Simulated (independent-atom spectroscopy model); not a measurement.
# HfAsRu: calculated X-ray and electron spectroscopy data

Density 12.227 g/cm³ (from a DFT-relaxed cell); formula mass 354 g/mol; mass fractions Hf 50.4 %, As 21.1 %, Ru 28.5 %.

**Microprobe k-ratios.** Simulated microprobe data: single-scattering Monte Carlo (8000 tracks, Dirac elastic cross sections, Joy-Luo stopping), k-ratios against notional pure-element standards, absorption on the way out, no fluorescence or Coster-Kronig feeding. H to Be give no line.

Beam 20 keV at normal incidence, take-off angle 52.5°.

| line | mass share (%) | k-ratio | k / mass fraction | escaping fraction | mean depth (nm) |
| --- | --- | --- | --- | --- | --- |
| Hf Lα | 50.4 | 0.469 | 0.93 | 0.96 | 170 |
| As Lα | 21.1 | 0.170 | 0.80 | 0.51 | 240 |
| Ru Lα | 28.5 | 0.213 | 0.75 | 0.59 | 230 |

**Electron backscattering and penetration.** Simulated by single-scattering Monte Carlo in a thick homogeneous target (6000 tracks per energy, so values carry statistical noise): Dirac partial-wave elastic cross sections of free atoms and continuous slowing down by the Joy-Luo formula, without straggling or secondary electrons. Tracks are followed down to 3 % of the beam energy or 100 eV, whichever is larger.

Beam tilt 70° from the normal.

| beam (keV) | backscatter coefficient | mean exit energy / beam energy | depth holding 99 % of tracks (nm) | median deposition depth (nm) | radius holding 90 % of exits (nm) |
| --- | --- | --- | --- | --- | --- |
| 5 | 0.63 | 0.81 | 82 | 19 | 46 |
| 15 | 0.66 | 0.84 | 440 | 110 | 240 |
| 50 | 0.69 | 0.86 | 3100 | 810 | 1600 |

Of two timed runs behind this (inputs of 9 atoms), the shorter took 1.3 s of wall time and the longer 1.5 s, on one thread of Intel Xeon at 2.6 GHz (Ice Lake). The hosts were shared with other jobs.
